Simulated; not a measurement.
# Mg3ZnO4 (Cmmm): zone-centre phonons and dielectric response

Perturbation theory with PBEsol in a PAW code on the PBEsol cell, ground state and force constants on a 4×4×6 mesh. Calculated for a static, non-magnetic cell.

The symmetry is Cmmm (No. 65, orthorhombic); conventional cell a = 5.972 Å, b = 8.453 Å, c = 2.993 Å, 9.44 Å³ an atom. Around Mg lie 6 O at 2.09–2.10 Å; around Mg lie 6 O at 2.11 Å; around Zn lie 6 O at 2.13–2.14 Å; around O lie 5 Mg at 2.09–2.11 Å and 1 Zn at 2.14 Å; around O lie 4 Mg at 2.10–2.11 Å and 2 Zn at 2.13 Å.

```xyz
8
Lattice="2.9858 -4.2265 0.0000 2.9858 4.2265 0.0000 0.0000 0.0000 2.9927" Properties=species:S:1:pos:R:3 pbc="T T T"
Mg    2.9858    0.0000    0.0000
Mg    1.4929    2.1132    1.4964
Mg    1.4929   -2.1132    1.4964
Zn    0.0000    0.0000    0.0000
O     2.9858    2.0907    0.0000
O     4.4522    0.0000    1.4964
O     1.5194    0.0000    1.4964
O     2.9858   -2.0907    0.0000
```

Optical modes without the longitudinal term:
```tsv
ω (cm⁻¹)	degeneracy	IR intensity, summed over the level ((D/Å)²/amu)
151	1	1.82
185	1	2.44
196	1	1.68
253	1	0.14
261	1	0.00
272	1	0.44
310	1	0.00
310	1	0.00
338	1	0.00
340	1	0.00
352	1	13.60
358	1	33.56
366	1	36.04
382	1	21.89
418	1	1.21
422	1	0.22
468	1	2.13
502	1	0.76
520	1	0.00
537	1	0.00
553	1	0.00
```

The zone-centre optical frequencies run from 151 to 553 cm⁻¹, none imaginary (the rest of the zone wasn't tested). With the long-range field the highest mode reaches 659 cm⁻¹. The program warns that the force constants, and all that is formed from them, aren't settled on this k mesh. Of the real levels 13 are infrared active, the strongest at 366 cm⁻¹.

The clamped-ion dielectric constant comes out as 3.66, 3.67 and 3.68 along x, y and z. With the ions relaxed, ε⁰ is 12.8, 13.1 and 13.7 along x, y and z. Born charges, averaged over directions: Mg +2.00 to +2.12, Zn +2.20, O -2.12 to -2.04 e.

For comparison, on the r2SCAN cell the mean ε∞ is 3.35 with r2SCAN (ground state on 4×4×8; least gap 4.21 eV).

Run times: 7 timed runs behind this took 8.7 s to 3.5 min of wall time each (median 38 s), on 4 threads of Intel Xeon at 2.5 GHz (Skylake/Cascade Lake). Among them: PBE band structure (8 atoms), 8.7 s; r2SCAN single point (8 atoms), 14 s; PBE relaxation (8 atoms), 19 s; PBEsol relaxation (8 atoms), 38 s; r2SCAN relaxation (8 atoms), 60 s; PBEsol phonon run, 3.5 min. Launch command: `dft run input.yaml --threads 4 --pin off --max-ram 6451MiB --backend cpu --events-out ev --progress --plain --runs-dir out`. The times give a sense of scale, and aren't a controlled comparison. The hosts were shared, and the program was a development build.
